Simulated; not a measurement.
**SrMoO₃: computed properties**

Theory: DFT PBE, scalar-relativistic, plane waves, PAW.

Settings: cutoff 420 eV, Γ-centred mesh 10×10×10 on the computed 5-atom cell, Gaussian smearing of 0.10 eV; no spin polarisation.

The structure is relaxed at this level of theory with its symmetry kept. Whether it is the stable form of this composition wasn't checked.

```
Sr Mo O
1.0
     3.99668    0.00000    0.00000
     0.00000    3.99668    0.00000
     0.00000    0.00000    3.99668
Sr Mo O
1 1 3
Cartesian
  1.9983 1.9983 1.9983
  0.0000 0.0000 0.0000
  1.9983 0.0000 0.0000
  0.0000 1.9983 0.0000
  0.0000 0.0000 1.9983
```

**Question.** Formation energy from the elements' standard states (uncorrected)?

**Answer.** -2.381 eV/atom.

**Question.** Density of states at the Fermi level?

**Answer.** 1.87 states/eV per cell.

**Question.** Löwdin character within 0.5 eV of the Fermi level?

**Answer.** Mo 4d 70 %, O 2p 25 %.

**Question.** Bulk modulus?

**Answer.** 183 GPa.

**Question.** Its pressure derivative?

**Answer.** 4.5.

**Question.** Bader charges (e)?

**Answer.** Sr (1 in the cell) 1.60, Mo (1 in the cell) 2.14, O (3 in the cell) -1.25.

Spin polarisation was left out, and a magnetic state may lie lower.

A ferromagnetic start lost its moments in a first run, so spin was left out; other magnetic orders weren't tried.

Symmetry holds off the tilts and polar distortions that many cubic perovskites undergo.

Run times: 12 of the runs behind this took 2.9 to 48 s of wall time each (median 6.7 s), on one thread of Arm Neoverse V2 (where recorded). Of these: PBE single point (8 runs), 4.3 to 48 s each; PBE cell relaxation, 19 s. The times give a sense of scale, and aren't a controlled comparison. Some hosts were shared with other jobs. The program was a development build.
